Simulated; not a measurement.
# Mg: the effect of functional

Crystal: Mg.

```xyz
2
Lattice="3.2093 0.0000 0.0000 -1.6046 2.7793 0.0000 0.0000 0.0000 5.2103" Properties=species:S:1:pos:R:3 pbc="T T T"
Mg    1.6047    0.9264    3.9077
Mg    0.0000    1.8529    1.3026
```

Alike in all runs:

```yaml
Program: an electronic-structure code
Task: band structure
Potentials_or_basis: all-electron LAPW, scalar-relativistic
Cutoff: 104 eV (chosen from the basis error)
Basis_error_allowed: 0.001 eV/atom
k_mesh: 10 × 10 × 5
Occupations: fermi-dirac, width 0.05 eV
Spin: no spin polarisation
```

**Question.** One run gave: pressure -2.4 GPa. Which functional did it use?
A. PBEsol
B. r2SCAN
C. LDA

**Answer.** C.

```csv
functional,pressure (GPa)
PBEsol,-1.1
LDA,-2.4
r2SCAN,-1.1
```

Runs at the PBE level aren't shown here.

Time and hardware: 3 timed runs behind this (inputs of 2 atoms) needed 3.2 to 4.4 s of wall time each, on one thread of Arm Neoverse V2. The hosts were shared with other jobs. The program was a development build.
